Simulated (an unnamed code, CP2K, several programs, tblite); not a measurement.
Energy against volume for an 8-atom cell of CdPdF₆ started from a crystallographic database, at fixed shape and fractional coordinates, computed by several methods (PBE and r2SCAN, where shown, with plane waves in the unnamed code); the cell shown is that of r2SCAN. With free coordinates or axes held, a curve is too stiff, and on another method's shape its minimum isn't the method's own volume. It is trigonal, R-3 (No. 148); a = 5.085 Å, c = 14.463 Å in the conventional setting, 13.49 Å³ an atom. Around Cd lie 6 F at 2.23 Å; around Pd lie 6 F at 1.92 Å; around F lie 1 Pd at 1.92 Å and 1 Cd at 2.23 Å. Spin-unpolarised throughout; all numbers are computed. Energies count from each curve's lowest point; fits are third-order Birch-Murnaghan.

```xyz
8
Lattice="2.5423 1.4678 4.8209 -2.5423 1.4678 4.8209 0.0000 -2.9356 4.8209" Properties=species:S:1:pos:R:3 pbc="T T T"
Cd    0.0000    0.0000    7.2314
Pd    0.0000    0.0000    0.0000
F    -0.9897   -1.5237    8.5204
F     1.8144   -0.0952    8.5204
F    -0.8247    1.6189    8.5204
F     0.9897    1.5237    5.9424
F    -1.8144    0.0952    5.9424
F     0.8247   -1.6189    5.9424
```

light PBE (260 eV, its own mesh), on the shape of the cell shown:
```tsv
V (Å³/atom)	E (meV/atom)
12.413	61.62
12.953	16.89
13.493	0.00
14.032	40.49
14.572	4.96
15.112	82.80
```
The points scatter about a smooth fit, as a low cutoff and a light mesh can make them, so no fit is quoted.

**Question.** GFN1-xTB (tblite), on the shape of the cell shown, as a cluster of 96 atoms at the zone centre, gives
```tsv
V (Å³/atom)	E (meV/atom)
11.874	55.13
12.683	12.70
13.493	0.00
14.302	9.08
15.112	34.21
```
What equilibrium volume and bulk modulus follow?

**Answer.** V₀ = 13.52 Å³ an atom and B₀ = 71 GPa.

PBE/SZV (CP2K), on the shape of the cell shown:
```csv
V (Å³/atom),E (meV/atom)
11.874,356.72
12.683,188.20
13.493,83.61
14.302,25.89
15.112,0.00
```
The lowest point is an end point, so the minimum isn't bracketed.

**Question.** PBE, on the shape of its own relaxed cell, gives
```csv
V (Å³/atom),E (meV/atom)
13.827,17.81
14.268,4.17
14.709,0.00
15.150,3.72
15.592,13.98
```
What equilibrium volume and bulk modulus follow?

**Answer.** V₀ = 14.71 Å³ an atom and B₀ = 95 GPa.

**Question.** PBE/DZVP (CP2K), on the shape of the cell shown, gives

| V (Å³/atom) | E (meV/atom) |
| --- | --- |
| 11.874 | 182.31 |
| 12.683 | 71.04 |
| 13.493 | 15.23 |
| 14.302 | 0.00 |
| 15.112 | 12.09 |

What equilibrium volume and bulk modulus follow?

**Answer.** V₀ = 14.30 Å³ an atom and B₀ = 97 GPa.

Wall times, where recorded: PBE single point in the unnamed code (11 runs, 8 atoms), 0.7 to 6.8 s each on 2 threads. They ran on Arm Neoverse V1. Each time covers all that its run computed. The hosts were shared with other jobs. The unnamed code was a development build.
